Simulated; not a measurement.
Runs of the program on LiPb. Symmetry: R-3m, No. 166, trigonal system. Conventional cell: a = 4.987 Å, b = 4.987 Å, c = 6.188 Å, α = 90.00°, β = 90.00°, γ = 120.00°. Pb (site symmetry -3m) has 8 Li at 3.06 to 3.09 Å as nearest neighbours. Li (site symmetry -3m) has 8 Pb at 3.06 to 3.09 Å as nearest neighbours.

```csv
task,level,potentials or basis,spin,cell,k mesh,cutoff (eV),pressure (GPa),relaxed volume (Å³/atom)
relaxation of cell and atoms,PBEsol,"all-electron LAPW, relativistic spinors","SOC, no magnetisation",relaxed,6 × 6 × 6,-,0.0,(a)
band structure,BLYP,"all-electron LAPW, scalar-relativistic",off,as given,8 × 8 × 8,150,2.9,-
band structure,revPBE,"all-electron LAPW, scalar-relativistic",off,as given,8 × 8 × 8,149,2.0,-
band structure,PBEsol,"all-electron LAPW, relativistic spinors","SOC, no magnetisation",as given,6 × 6 × 6,150,-1.0,-
band structure,PBEsol,"all-electron LAPW, scalar-relativistic",off,as given,6 × 6 × 6,150,-1.1,-
relaxation of cell and atoms,PBEsol,"all-electron LAPW, scalar-relativistic",off,relaxed,6 × 6 × 6,-,0.0,21.52
band structure,RPBE,"all-electron LAPW, scalar-relativistic",off,as given,8 × 8 × 8,149,(b),-
band structure,PBEsol,"all-electron LAPW, scalar-relativistic",off,as given,8 × 8 × 8,150,-0.8,-
```

Alike in all rows: smearing fermi-dirac 0.05 eV; basis error allowed 0.001 eV/atom.

Estimate the missing entries.

(a) 21.57; (b) 2.3.

Caveats: the k mesh is thin for a metal, which can move the energy by tens of meV per atom (some runs).

Runs at the PBE level aren't shown here.

Wall time of the runs with 2 atoms in the input: PBEsol band structure (2 runs), 6.9 to 13 s each; revPBE band structure, 12 s; RPBE band structure, 12 s; BLYP band structure, 12 s; PBEsol cell relaxation, 19 s; PBEsol band structure with spin-orbit coupling, 63 s; PBEsol cell relaxation with spin-orbit coupling, 3.1 min. They ran on one thread of Arm Neoverse V1. This isn't a like-for-like benchmark. The hosts were shared, and the program was a development build.
